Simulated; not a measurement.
Strain response of CaGaSi

Computed with DFT PBE, scalar-relativistic, plane waves, PAW. (420 eV cutoff, 12×12×10 k-mesh, Gaussian smearing of 0.10 eV, no spin polarisation)

The relaxed crystal:

```xyz
3
Lattice="4.1493 0.0000 0.0000 -2.0746 3.5934 0.0000 0.0000 0.0000 4.3648" Properties=species:S:1:pos:R:3 pbc="T T T"
Ca    2.0746    1.1978    0.0000
Ga    0.0000    0.0000    2.1824
Si    0.0000    2.3956    2.1824
```

Deformation: shear that moves c along a by the strain times its height over the a-b plane, the cell held and the atoms relaxed, all within the symmetry that the strain leaves. Energies are extrapolated to zero smearing.

```
strain (%)  ΔE (meV/atom) a (Å) b (Å) c (Å)
      +0.0            0.0  4.149  4.149  4.365
      +1.5            0.5  4.149  4.149  4.365
      +3.0            2.2  4.149  4.149  4.367
      +4.5            4.9  4.149  4.149  4.369
      +6.0            8.6  4.149  4.149  4.373
      +9.0           19.6  4.149  4.149  4.382
```

(1) What stiffness (1/V) d²E/dε² at zero strain does a cubic fit over all points give?

## Answers

(1) A cubic fit gives (1/V) d²E/dε² = 35 GPa at zero strain (the shear constant for this plane and direction).

Wall-clock times with 3 atoms in the input, where recorded: PBE single point, 9.4 s; PBE relaxation (5 runs), 1.8 to 2 min each. They ran on one thread (processor not recorded). This isn't a like-for-like benchmark. The program was a development build.
